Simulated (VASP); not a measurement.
La2Hf2O7:

```
La Hf O
1.0
     0.00000    5.36941    5.36941
     5.36941    0.00000    5.36941
     5.36941    5.36941    0.00000
La Hf O
4 4 14
Direct
  0.62500 0.12500 0.62500
  0.62500 0.62500 0.12500
  0.12500 0.62500 0.62500
  0.62500 0.62500 0.62500
  0.12500 0.62500 0.12500
  0.12500 0.12500 0.62500
  0.62500 0.12500 0.12500
  0.12500 0.12500 0.12500
  0.50000 0.50000 0.50000
  0.75000 0.75000 0.75000
  0.79554 0.79554 0.20446
  0.04554 0.04554 0.45446
  0.20446 0.79554 0.20446
  0.20446 0.79554 0.79554
  0.79554 0.20446 0.20446
  0.79554 0.20446 0.79554
  0.20446 0.20446 0.79554
  0.45446 0.04554 0.04554
  0.04554 0.45446 0.45446
  0.45446 0.45446 0.04554
  0.45446 0.04554 0.45446
  0.04554 0.45446 0.04554
```

The cell is a database's computed one.

| Item | Value |
| --- | --- |
| Program | VASP 6.6.1 |
| Task | relaxation of cell and atoms |
| Functional | PBEsol |
| Potentials or basis | VASP PAW PBE potentials, release 64 (La, Hf_pv, O) |
| Cutoff | 600 eV |
| k mesh | 6 × 6 × 6 |
| Occupations | gaussian, width 0.02 eV |
| Spin | no spin polarisation |

At the start: pressure -2.4 GPa; volume 14.07 Å³/atom.

**Question.** How do energy, volume and symmetry change on relaxing?

**Answer.** Over 6 steps the energy falls by 2.1 meV/atom and the volume is 13.85 Å³/atom (-1.6 %); space group Fd-3m (No. 227, to 0.05 Å).

Step by step:
| step | energy change (eV) | largest force (eV/Å) | pressure (GPa) | volume (Å³) |
| --- | --- | --- | --- | --- |
| 1 | 0.0000 | 0.1156 | -2.41 | 309.61 |
| 2 | 0.0098 | 0.2103 | 3.26 | 300.22 |
| 3 | -0.0359 | 0.1596 | 0.17 | 305.15 |
| 4 | -0.0455 | 0.0624 | 0.06 | 304.92 |
| 5 | -0.0472 | 0.0046 | -0.01 | 304.76 |
| 6 | -0.0472 | 0.0009 | -0.01 | 304.77 |

Final structure:
```xyz
22
Lattice="0.0000 5.3413 5.3413 5.3413 0.0000 5.3413 5.3413 5.3413 0.0000" Properties=species:S:1:pos:R:3 pbc="T T T"
La    4.0060    6.6766    4.0060
La    4.0060    4.0060    6.6766
La    6.6766    4.0060    4.0060
La    6.6766    6.6766    6.6766
Hf    4.0060    1.3353    4.0060
Hf    4.0060    4.0060    1.3353
Hf    1.3353    4.0060    4.0060
Hf    1.3353    1.3353    1.3353
O     5.3413    5.3413    5.3413
O     8.0120    8.0120    8.0120
O     5.3413    5.3413    8.4839
O     2.6707    2.6707    0.4719
O     5.3413    2.1987    5.3413
O     8.4839    5.3413    5.3413
O     2.1987    5.3413    5.3413
O     5.3413    8.4839    5.3413
O     5.3413    5.3413    2.1987
O     0.4719    2.6707    2.6707
O     4.8694    2.6707    2.6707
O     2.6707    2.6707    4.8694
O     2.6707    4.8694    2.6707
O     2.6707    0.4719    2.6707
```

Caveat: the PAW data sets were made with another functional, which shifts forces and pressure a little.

Cost: the PBEsol cell relaxation behind this (22 atoms in its input) needed 75 min of wall time on one MPI rank of Intel Xeon 6975P-C (Granite Rapids). Command: `mpirun -np 1 vasp_std > vasp.out`. The host was shared, so the time is rough.
